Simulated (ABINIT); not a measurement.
Input of an ABINIT 10.8.3 (patched build) run:

The input run.abi:

```
pp_dirpath "./"
pseudos "Hg.LDA_PW-JTH.xml, Te.LDA_PW-JTH.xml"

acell 4.6554375016 4.6554375016 10.42318864 Angstrom
rprim
     1.0000000000     0.0000000000     0.0000000000
    -0.5000000000     0.8660254038     0.0000000000
     0.0000000000     0.0000000000     1.0000000000
ntypat 2
znucl 80 52
natom 6
typat 1 1 1 2 2 2
xred
     0.6838584700     0.0000000000     0.3333333333
     0.0000000000     0.6838584700     0.6666666667
     0.3161415300     0.3161415300     0.0000000000
     0.5144290500     0.0000000000     0.8333333333
     0.0000000000     0.5144290500     0.1666666667
     0.4855709500     0.4855709500     0.5000000000
chkprim 0
chksymtnons 0
tolsym 1.0e-6

ecut 517.016339 eV
pawecutdg 38.0

kptopt 1
ngkpt 5 5 2
nshiftk 1
shiftk 0.0 0.0 0.0

ixc 7

nband 33
occopt 3
tsmear 0.05 eV

nstep 100
tolvrs 1.0e-9

iomode 3
prtwf 0
prtden 0
prteig 0
prtebands 0
enunit 2
prtvol 2

ionmov 22
ntime 60
tolmxf 0.0001
optcell 2
dilatmx 1.08
ecutsm 0.5
```

Potentials or basis: JTH PAW LDA v2.0.

Run with:

```console
$ abinit run.abi > log 2>&1
```

(1) Predict the band gap on the k mesh.

(2) What does it give for the relaxed cell?

(3) Predict the relaxed volume.

Answers

(1) 0.41 eV, indirect (least direct gap 0.59 eV).

(2) a = 4.434 Å, b = 4.434 Å, c = 10.075 Å, α = 90.00°, β = 90.00°, γ = 120.00°.

(3) 28.59 Å³/atom.

Caveat: spin-orbit coupling is left out, which moves the levels of the heavy elements; an odd mesh through Γ misses points on the zone boundary, where band edges often lie.

Time and hardware: the LDA cell relaxation behind this (6 atoms in its input) took 12 min on one thread of Intel Xeon 6975P-C (Granite Rapids). The host was shared, so the time is rough.
